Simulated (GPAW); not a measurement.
Write an ASE script for GPAW 26.7.0 that does the following.

* Task: relaxation of cell and atoms
* Functional: PBEsol
* Potentials or basis: PAW data sets generated in the run's folder for this functional
* Cutoff: 800 eV
* Basis: pw
* k mesh: 7 × 7 × 7
* Occupations: fermi-dirac, width 0.05 eV
* Spin: no spin polarisation
* Maxiter: 150
* Optimizer: BFGS
* Fmax: 0.05 eV/Å
* Max steps: 100
* Convergence: density=1e-06 energy=1e-06 eigenstates=1e-10

The structure of TaN lies in POSCAR:

```
TaN
1.0
    2.9380000000      0.0000000000      0.0000000000
   -1.4690000000      2.5443826363      0.0000000000
    0.0000000000      0.0000000000      2.8830000000
Ta N
1 1
Direct
    0.0000000000      0.0000000000      0.5000000000
    0.6666666667      0.3333333333      0.0000000000
```

These files were run (other wordings do the same):

run.py

```python
from ase.filters import FrechetCellFilter
from ase.io import read, write
from ase.optimize import BFGS
from gpaw import GPAW, PW, setup_paths

setup_paths.insert(0, '.')

atoms = read('POSCAR')

calc = GPAW(mode=PW(800),
            xc='PBEsol',
            kpts={'size': (7, 7, 7), 'gamma': True},
            occupations={'name': 'fermi-dirac', 'width': 0.05},
            nbands=19,
            convergence={'density': 1e-06, 'energy': 1e-06, 'eigenstates': 1e-10},
            maxiter=150,
            txt='gpaw.txt')
atoms.calc = calc
opt = BFGS(FrechetCellFilter(atoms), trajectory='relax.traj', logfile='-')
done = opt.run(fmax=0.05, steps=100)
calc.write('gs.gpw')
write('result.traj', atoms)
print('Converged:', done)
print('Cell:', atoms.cell.cellpar().round(4))
print('Volume:', round(atoms.get_volume(), 4))
print(atoms.get_scaled_positions().round(5))
```

Potentials or basis: PAW data sets generated in the run's folder for this functional, pw.

Launch:

```sh
$ gpaw-setup -f PBEsol N Ta
$ OMP_NUM_THREADS=1 python run.py
```

It gave:

| Item | Value |
| --- | --- |
| Relaxed volume | 10.63 Å³/atom |
| Relaxed cell | a = 2.925 Å, b = 2.925 Å, c = 2.868 Å, α = 90.00°, β = 90.00°, γ = 120.00° |
| Space group after relaxing (to 0.05 Å) | P-6m2 (No. 187) |
| Energy gained by relaxing | 1.7 meV/atom |
| Ionic steps | 3 |
| Pressure after relaxing | 0.0 GPa |
| Band gap on the k mesh | none (metal or under the smearing width) |

Caveat: the real-space grid changes only in steps as the cell moves.

Run time: 20 s on 1 thread of Intel(R) Xeon(R) 6975P-C (Granite Rapids), with other jobs on the host, peak memory 0.18 GiB.
